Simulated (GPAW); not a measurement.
The system is TaS2.

```
Ta S
1.0
     3.35000    0.00000    0.00000
    -1.67500    2.90119    0.00000
     0.00000    0.00000    5.86000
Ta S
1 2
Direct
  0.00000 0.00000 0.00000
  0.66667 0.33333 0.75000
  0.33333 0.66667 0.25000
```

- Program: GPAW 26.7.0
- Task: relaxation of cell and atoms
- Functional: revPBE
- Potentials or basis: the program's PAW data sets (release 1.2.1) made for this functional
- Cutoff: 600 eV
- Basis: pw
- k mesh: 7 × 7 × 4
- Occupations: fermi-dirac, width 0.05 eV
- Spin: no spin polarisation

At the start: pressure 11.6 GPa; volume 18.98 Å³/atom.

Task: How do energy, volume and symmetry change on relaxing?

Result: Over 16 steps the energy falls by 85.9 meV/atom and the volume is 26.48 Å³/atom (+39.5 %); space group P-3m1 (No. 164, to 0.05 Å).

The path:
```csv
step,energy change (eV),largest force (eV/Å),pressure (GPa),volume (Å³)
1,0.0000,1.3349,11.62,56.95
2,-0.1055,0.6642,6.76,58.08
3,-0.1594,0.1261,1.20,59.67
4,-0.1616,0.1856,0.73,59.91
5,-0.1688,0.3018,-0.41,60.82
6,-0.1797,0.3592,-1.39,62.28
7,-0.1969,0.2941,-1.90,64.78
8,-0.2110,0.0774,-1.38,67.41
9,-0.2162,0.0799,-0.70,68.54
10,-0.2205,0.1722,-0.12,68.98
11,-0.2300,0.2846,0.94,69.55
12,-0.2391,0.2631,1.38,70.21
13,-0.2476,0.1263,1.08,71.77
14,-0.2530,0.0291,0.54,74.18
15,-0.2568,0.0126,0.17,77.54
16,-0.2578,0.0147,0.06,79.43
```

Final structure:
```yaml
crystal:
  lattice:
    - [3.41324, 0.00000, 0.00000]
    - [-1.70662, 2.95595, 0.00000]
    - [0.00000, 0.00000, 7.87261]
  atoms:
    - { symbol: Ta, position: [0.00000, 0.00000, 0.00000] }
    - { symbol: S, position: [0.66667, 0.33333, 0.80593] }
    - { symbol: S, position: [0.33333, 0.66667, 0.19407] }
```

Caveat: the real-space grid changes only in steps as the cell moves; the volume moved by over 15 % at a fixed basis, so the end points are rough; this functional lacks dispersion, which binds the layers, so the pressure and a relaxed spacing across them are unreliable, and here the layers came unbound; the volume moved by +39 % from the deposited cell, more than functionals usually miss.

The revPBE cell relaxation behind this (3 atoms in its input) took 7.8 min of wall time on one thread of Arm Neoverse V1. The host was shared, so the time is rough.
